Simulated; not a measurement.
MnSe under changes of volume

One of the cells (24.642 Å³/atom); the others are scaled copies at fixed shape and fractional positions:

```
Se Mn
1.0
     0.00000    2.91000    2.91000
     2.91000    0.00000    2.91000
     2.91000    2.91000    0.00000
Se Mn
1 1
Direct
  0.75000 0.75000 0.75000
  0.00000 0.00000 0.00000
```

```yaml
Program: an electronic-structure code
Functional: r2SCAN
Potentials_or_basis: all-electron LAPW, scalar-relativistic
Cutoff: 285 eV (chosen from the basis error)
Basis_error_allowed: 0.001 eV/atom
k_mesh: 8 × 8 × 8
Occupations: fermi-dirac, width 0.05 eV
Spin: collinear spin, ferromagnetic start
Starting_moments: "[0.0, 4.0] μB"
```

| volume (Å³/atom) | energy over the lowest point (meV/atom) | pressure (GPa) | gap on the mesh (eV) |
| --- | --- | --- | --- |
| 23.164 | 63.99 | 8.1 | 0.14 |
| 23.656 | 41.82 | 6.3 | 0.28 |
| 24.149 | ? | ? | ? |
| 24.642 | 12.67 | 3.3 | 0.53 |
| 25.135 | 4.72 | 1.9 | 0.65 |
| 25.628 | 0.62 | 0.8 | 0.76 |
| 26.121 | 0.00 | -0.3 | 0.87 |

**Question.** What does the run at 24.149 Å³/atom give?

**Answer.** Energy over the lowest point 24.88 meV/atom; pressure 4.7 GPa; gap on the mesh 0.41 eV.

Worked out: A Birch-Murnaghan fit of order 3 (a polynomial in V^(-2/3)) to the other rows has its minimum at 25.97 Å³/atom with B0 = V·E''(V) = 55 GPa and B' = 4.4. It gives 24.88 meV/atom at 24.149 Å³/atom, against the run's 24.88, and -dE/dV = 4.7 GPa, against 4.7. A straight line through the other rows of the gap, of slope 6.07 eV per unit of ln V, gives 0.40 eV, against the run's 0.41.

Energies are extrapolated to zero smearing.

Caveats: a cell with one magnetic atom can't hold antiferromagnetic order, which such compounds often take.

A mesh can miss the band edges. Spin-orbit coupling on Se is left out.

Timing: 7 timed runs behind this (r2SCAN single point; inputs of 2 atoms) took 24 to 30 s of wall time each (median 27 s), on 2 threads of Intel Xeon Platinum 8488C (Sapphire Rapids). Launch command: `dft run input.yaml --threads 2 --pin off --max-ram 6144MiB --backend cpu --events-out ev --progress --plain --runs-dir out`. The hosts were shared, and the program was a development build.
